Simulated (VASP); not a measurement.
Set up this calculation in VASP 6.6.1, as the native input.

```yaml
Task: band structure
Functional: r2SCAN
Potentials_or_basis: VASP PAW PBE potentials, release 64 (Cs_sv, Ca_sv, F)
Cutoff: 520 eV
k_mesh: 6 × 6 × 6
Occupations: gaussian, width 0.02 eV
Spin: no spin polarisation
Ladder: gaps
Further_INCAR_settings: ALGO = Normal; EDIFF = 1e-07
```

The structure of CsCaF3 lies in POSCAR:

```
CsCaF3
1.0
    4.5205310300      0.0000000000      0.0000000000
    0.0000000000      4.5205310300      0.0000000000
    0.0000000000      0.0000000000      4.5205310300
Cs Ca F
1 1 3
Direct
    0.0000000000      0.0000000000      0.0000000000
    0.5000000000      0.5000000000      0.5000000000
    0.5000000000      0.5000000000      0.0000000000
    0.5000000000      0.0000000000      0.5000000000
    0.0000000000      0.5000000000      0.5000000000
```

The cell comes from a database or a generator and needn't be the stable form of this composition.

The input as run:

INCAR

```
SYSTEM = CsCaF3
PREC = Accurate
ENCUT = 520
EDIFF = 1E-7
ISMEAR = 0
SIGMA = 0.02
LREAL = .FALSE.
LASPH = .TRUE.
NELM = 80
ALGO = Normal
ISIF = 2
LWAVE = .FALSE.
LCHARG = .FALSE.
METAGGA = R2SCAN
LMIXTAU = .TRUE.
KPAR = 2
```

KPOINTS

```
regular mesh
0
G
  6 6 6
  0 0 0
```

KPOINTS_OPT

```
path GXMGRX,MR
20
line-mode
reciprocal
 0.0000000000  0.0000000000  0.0000000000  G
 0.0000000000  0.5000000000  0.0000000000  X

 0.0000000000  0.5000000000  0.0000000000  X
 0.5000000000  0.5000000000  0.0000000000  M

 0.5000000000  0.5000000000  0.0000000000  M
 0.0000000000  0.0000000000  0.0000000000  G

 0.0000000000  0.0000000000  0.0000000000  G
 0.5000000000  0.5000000000  0.5000000000  R

 0.5000000000  0.5000000000  0.5000000000  R
 0.0000000000  0.5000000000  0.0000000000  X

 0.5000000000  0.5000000000  0.0000000000  M
 0.5000000000  0.5000000000  0.5000000000  R
```

Potentials or basis: VASP PAW PBE potentials, release 64 (Cs_sv, Ca_sv, F).

The run is started by

```console
$ cat potpaw_PBE.64/Cs_sv/POTCAR potpaw_PBE.64/Ca_sv/POTCAR potpaw_PBE.64/F/POTCAR > POTCAR
$ mpirun -np 2 vasp_std > vasp.out
```

It gave:

```json
{"Pressure": "0.2 GPa", "Band gap on the k mesh": "8.01 eV, indirect (least direct gap 8.03 eV)", "Band gap along the path": "8.01 eV, indirect (least direct gap 8.03 eV)"}
```

Caveat: the PAW data sets were made with another functional, which shifts forces and pressure a little; spin-orbit coupling is left out, which moves the levels of the heavy elements.

Run time: 7.9 min on 2 MPI ranks on Intel(R) Xeon(R) Platinum 8375C CPU @ 2.90GHz (Ice Lake) (shared host), peak memory 0.23 GiB a rank.
